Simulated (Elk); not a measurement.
MnS in Elk: the effect of functional

MnS:

```
Mn S
1.0
     0.00000    2.60450    2.60450
     2.60450    0.00000    2.60450
     2.60450    2.60450    0.00000
Mn S
1 1
Direct
  0.00000 0.00000 0.00000
  0.50000 0.50000 0.50000
```

Alike in all runs:

```yaml
Program: Elk 11.2.3 (patched build)
Task: band structure
Potentials_or_basis: APW+lo
rgkmax: 8
k_mesh: 9 × 9 × 9
Occupations: fermi-dirac, width 0.05 eV
Spin: collinear spin, ferromagnetic start
Seed_fields_in_the_spheres: "[4.0, 0.0] a.u."
```

Q: One run gave: moment 4.98 μB. Which functional did it use?
A. TB-mBJ
B. PBEsol
C. LDA

A: A.

```tsv
functional	moment (μB)
PBEsol	4.68
LDA	4.56
TB-mBJ	4.98
```

Caveats: no other magnetic states were tried; a cell with one magnetic atom can't hold antiferromagnetic order, which such compounds often take; this is a model potential without an energy functional, so only levels have meaning (some runs); the moments came out against the seed fields (some runs); their overall sign has no meaning (some runs).

Runs at the PBE level aren't shown here.

Wall-clock times with 2 atoms in the input: PBEsol band structure, 16 s; LDA band structure, 20 s; TB-mBJ band structure, 92 s. They ran on 4 threads of AMD EPYC 9R45 (Zen 5). Launch command: `OMP_NUM_THREADS=4 elk`. Each time covers all that its run computed. The hosts were shared with other jobs.
